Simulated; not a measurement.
Input, command and steps of a relaxation.

```yaml
crystal:
  lattice:
    - [4.3950827074, -1.6293183637, 0.0025244461]
    - [4.3950827074, 1.6293183637, 0.0025244461]
    - [-3.6379458885, 0.0, 6.5400363076]
  atoms:
    - { symbol: Nb, position: [0.840213277, 0.840213277, 0.7992901009] }
    - { symbol: Nb, position: [0.159786723, 0.159786723, 0.2007098991] }
    - { symbol: P, position: [0.5969284684, 0.5969284684, 0.9006181603] }
    - { symbol: P, position: [0.4030715316, 0.4030715316, 0.0993818397] }
    - { symbol: P, position: [0.1331901764, 0.1331901764, 0.5262802687] }
    - { symbol: P, position: [0.8668098236, 0.8668098236, 0.4737197313] }
basis:
  ecutwfc: 500
kpoints:
  mp_grid: { grid: [12, 12, 6] }
hamiltonian:
  xc: r2scan
scf:
  occupations: { method: gaussian, width: 0.1 }
output:
  forces: true
  stress: true
  eigenvalues: true
relax:
  adjacent_minimum: "off"
  f_tol: 0.008
  max_steps: 50
  cell: { stress_tol: 0.08, p_target: 5.0 }
```

```bash
dft run input.yaml --threads 1 --pin off --max-ram 2560MiB --backend cpu --events-out ev --progress --plain --runs-dir out
```

Theory: DFT r2SCAN, scalar-relativistic, plane waves, PAW.

Of 6 frames 5 are shown, positions in Å and forces in eV/Å; the SCF threshold varies from step to step. Steps run on the plane waves of an earlier cell, with a Pulay correction in the pressure. The basis is chosen afresh for the last frame, the zero of the energies, and at times for earlier ones too; energy and pressure step there, also at an unchanged geometry. The relaxation lowers the enthalpy F + PV at the target pressure, so the free energy itself can rise. The mark taken_back stands on steps that the optimiser undid.

```xyz
6
Lattice="4.3951 -1.6293 0.0025 4.3951 1.6293 0.0025 -3.6379 0.0000 6.5400" Properties=species:S:1:pos:R:3:forces:R:3 pbc="T T T" step=1 free_energy_over_end_meV_per_atom=0.32 pressure_GPa=5.26
Nb    4.4778    0.0000    5.2316   -0.0240    0.0000   -0.0192
Nb    0.6744    0.0000    1.3135    0.0240    0.0000    0.0192
P     1.9707    0.0000    5.8931    0.0741    0.0000   -0.0640
P     3.1815    0.0000    0.6520   -0.0741    0.0000    0.0640
P    -0.7438    0.0000    3.4426    0.0037    0.0000   -0.0179
P     5.8960    0.0000    3.1025   -0.0037    0.0000    0.0179
6
Lattice="4.4079 -1.6189 0.0098 4.4079 1.6189 0.0098 -3.6378 0.0000 6.5506" Properties=species:S:1:pos:R:3:forces:R:3 pbc="T T T" step=2 free_energy_over_end_meV_per_atom=1.00 pressure_GPa=5.02 taken_back
Nb    4.4984    0.0000    5.2510    0.0320    0.0000    0.0280
Nb    0.6796    0.0000    1.3192   -0.0320    0.0000   -0.0280
P     1.9919    0.0000    5.9023   -0.0365    0.0000    0.0316
P     3.1861    0.0000    0.6679    0.0365    0.0000   -0.0316
P    -0.7429    0.0000    3.4463    0.0494    0.0000    0.0344
P     5.9208    0.0000    3.1238   -0.0494    0.0000   -0.0344
6
Lattice="4.4004 -1.6266 0.0050 4.4004 1.6266 0.0050 -3.6388 0.0000 6.5449" Properties=species:S:1:pos:R:3:forces:R:3 pbc="T T T" step=3 free_energy_over_end_meV_per_atom=-0.15 pressure_GPa=4.96
Nb    4.4861    0.0000    5.2392    0.0002    0.0000    0.0070
Nb    0.6761    0.0000    1.3157   -0.0002    0.0000   -0.0070
P     1.9801    0.0000    5.8954    0.0015    0.0000   -0.0049
P     3.1821    0.0000    0.6595   -0.0015    0.0000    0.0049
P    -0.7434    0.0000    3.4444    0.0184    0.0000    0.0057
P     5.9056    0.0000    3.1105   -0.0184    0.0000   -0.0057
6
Lattice="4.4009 -1.6263 0.0047 4.4009 1.6263 0.0047 -3.6396 0.0000 6.5434" Properties=species:S:1:pos:R:3:forces:R:3 pbc="T T T" step=4 free_energy_over_end_meV_per_atom=0.02 pressure_GPa=5.01
Nb    4.4862    0.0000    5.2378   -0.0022    0.0000    0.0003
Nb    0.6760    0.0000    1.3150    0.0022    0.0000   -0.0003
P     1.9801    0.0000    5.8931   -0.0001    0.0000   -0.0031
P     3.1821    0.0000    0.6597    0.0001    0.0000    0.0031
P    -0.7433    0.0000    3.4436    0.0082    0.0000    0.0018
P     5.9055    0.0000    3.1092   -0.0082    0.0000   -0.0018
6
Lattice="4.4008 -1.6265 0.0043 4.4008 1.6265 0.0043 -3.6400 0.0000 6.5434" Properties=species:S:1:pos:R:3:forces:R:3 pbc="T T T" step=6 free_energy_over_end_meV_per_atom=0.00 pressure_GPa=5.01
Nb    4.4850    0.0000    5.2372    0.0051    0.0000    0.0031
Nb    0.6765    0.0000    1.3147   -0.0051    0.0000   -0.0031
P     1.9791    0.0000    5.8919   -0.0007    0.0000    0.0000
P     3.1824    0.0000    0.6600    0.0007    0.0000    0.0000
P    -0.7431    0.0000    3.4431   -0.0013    0.0000    0.0029
P     5.9046    0.0000    3.1088    0.0013    0.0000   -0.0029
```

The run took 5.8 min on 1 thread of Intel(R) Xeon(R) Platinum 8488C (Sapphire Rapids), with other jobs on the host, peak memory 1.2 GiB.